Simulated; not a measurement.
Ba$_{2}$HN: stiffness from a series of strains

```yaml
crystal:
  lattice:
    - [2.01300, 1.16221, 6.83100]
    - [-2.01300, 1.16221, 6.83100]
    - [0.00000, -2.32441, 6.83100]
  atoms:
    - { symbol: Ba, position: [0.24004, 0.24004, 0.24004] }
    - { symbol: Ba, position: [0.75996, 0.75996, 0.75996] }
    - { symbol: H, position: [0.00000, 0.00000, 0.00000] }
    - { symbol: N, position: [0.50000, 0.50000, 0.50000] }
```

Atom numbers follow the list: Ba1, Ba2, H3, N4.

Structure: COD 4030485, as refined from experiment and not relaxed.

Spin–orbit coupling is left out, though it moves levels of the heavy atoms by tenths of an eV or more.

The calculation used an electronic-structure code, DFT, PBEsol, all-electron LAPW, scalar-relativistic.

Numerical set-up: a Γ-centred 9×9×9 k mesh, Fermi–Dirac smearing of 0.01 eV, basis error target 1 meV/atom, no spin polarisation.

The strain is applied along the Cartesian axes of the cell as listed (the other components stay zero). Fractional coordinates are held (clamped ions).

σ is the change of stress from the unstrained cell, whose pressure is -1.87 GPa (positive in compression); in σ tension is positive, so slopes are stress–strain coefficients at that pressure.

Only quantities that a quadratic follows smoothly over the whole series are listed; rougher ones are left out.

| εzz | σzz (GPa) | σxx (GPa) |
| --- | --- | --- |
| -0.0200 | -1.64 | -0.55 |
| 0.0000 | 0.00 | 0.00 |
| 0.0100 | 0.82 | 0.24 |
| 0.0200 | 1.63 | 0.45 |

Task: Fit the series and read off the stiffness at zero strain.

Result: Least-squares fits y = p0 + p1 x + p2 x² to the rows give σzz (GPa): p1 = 81.8, p2 = -16; σxx (GPa): p1 = 25, p2 = -130. So C33 = 82 GPa and C13 = 25 GPa, for these axes.

Task: One run, at εzz = -0.0100, is withheld. Predict its row.

Result: The fits give -0.82, -0.26; the run gave -0.82, -0.26.

Run times: 5 timed runs behind this (inputs of 4 atoms) took 81 s to 2 min of wall time each (median 83 s), on one thread of AMD EPYC 7R43 (Zen 3) or Arm Neoverse V1. Launch command: `dft run input.yaml --threads 1 --pin off --max-ram 4096MiB --backend cpu --events-out ev --progress --plain --runs-dir out`. The hosts were shared, and the program was a development build.
